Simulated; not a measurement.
**What DFT gives for CaSb$_{2}$O$_{6}$**

```
Ca Sb O
1.0
     5.32534    0.00000    0.00000
    -2.66267    4.61188    0.00000
     0.00000    0.00000    5.10340
Ca Sb O
1 2 6
Direct
  0.00000 0.00000 0.00000
  0.33333 0.66667 0.50000
  0.66667 0.33333 0.50000
  0.37300 0.00000 0.28990
  0.00000 0.37300 0.28990
  0.62700 0.62700 0.28990
  0.00000 0.62700 0.71010
  0.62700 0.00000 0.71010
  0.37300 0.37300 0.71010
```

Single point with PBE, no spin polarisation. Cutoff 420 eV, PAW datasets, 6×6×5 Γ-centred k mesh, fermi-dirac filling (width 0.1334 eV).

(1) Is it stable against the elements?

(2) Describe some of the short contacts.

(3) What is the band gap?

(4) Is the cell too large or too small?

(5) Where is the largest force?

Origin: a database entry at a rescaled volume. 

Results:

(1) -1.83 eV an atom against the elements' usual phases (free molecules for gases, crystals otherwise, with no correction for O₂ or N₂), so it is bound against them; other compounds may still compete. Relaxing would lower it.

(2) Sb–O at 1.99 Å: least valence density 0.81 e/Å³ and ELF 0.32 there. Ca–O at 2.48 Å: least valence density 0.20 e/Å³ and ELF 0.07 there, a closed-shell (ionic or weak) contact. Both are smooth PAW fields, read partly inside the augmentation spheres.

(3) The gap is 2.87 eV, indirect (the least direct gap found is 3.26 eV). A semilocal functional usually gives too small a gap.

(4) The pressure is 3.9 GPa (compression positive), so with the atoms held at these fractions the cell would first expand; the forces are large, so a full relaxation may end otherwise. The principal stresses 2.9, 2.9, 5.8 GPa differ, so its shape would change too.

(5) The largest is on O5 (and as large on other atoms): 1.08 eV/Å, components (0.28, -0.49, -0.92). It makes 130° with the line to a nearest neighbour, Sb2 at 1.99 Å.

Run time: the run behind this (9 atoms in its input) took 2 min of wall time on one thread (processor not recorded). The program was a development build.
